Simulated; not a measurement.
Crystal: SrAs2Pd2.

```
Pd Sr As
1.0
    -2.19903    2.19903    5.15455
     2.19903   -2.19903    5.15455
     2.19903    2.19903   -5.15455
Pd Sr As
2 1 2
Direct
  0.25000 0.75000 0.50000
  0.75000 0.25000 0.50000
  0.00000 0.00000 0.00000
  0.37621 0.37621 0.00000
  0.62379 0.62379 0.00000
```

The cell is a database's computed one.

Base run:

- Program: an electronic-structure code
- Functional: r2SCAN
- Potentials or basis: built-in PAW
- Cutoff: 500 eV (not typed: the program's choice for these potentials)
- k mesh: 9 × 9 × 9
- Occupations: fermi-dirac, width 0.05 eV
- Spin: no spin polarisation

Its results: band gap on the k mesh none (metal or under the smearing width); pressure -0.2 GPa; largest force 0.022 eV/Å.

**Question.** After a change of settings the same cell gave: band gap on the k mesh none (metal or under the smearing width); pressure 7.9 GPa; largest force 0.187 eV/Å. Which change was it?
A. functional from r2SCAN to BLYP; cutoff from 500 eV (not typed: the program's choice for these potentials) to 420 eV (not typed: the program's choice for these potentials)
B. k mesh from 9 × 9 × 9 to 7 × 7 × 7; spin from no spin polarisation to spin-orbit coupling, no magnetisation; potential files from those of the base run to others of the same set
C. functional from r2SCAN to revPBE; cutoff from 500 eV (not typed: the program's choice for these potentials) to 420 eV (not typed: the program's choice for these potentials)

**Answer.** A.

Caveats: the PAW data sets come from PBE, with cores solved anew for the run's functional, which leaves a small shift of forces and pressure.

Runs at the PBE level aren't shown here.

Wall time of the runs with 5 atoms in the input: BLYP band structure, 7.3 s; revPBE band structure, 9.1 s; r2SCAN band structure, 12 s; r2SCAN band structure with spin-orbit coupling, 2 min. They ran on 2 threads of AMD EPYC 9R45 (Zen 5). Launch command: `dft run input.yaml --threads 2 --pin off --max-ram 5632MiB --backend cpu --events-out ev --progress --plain --runs-dir out`. Each time covers all that its run computed. The hosts were shared with other jobs. The program was a development build.
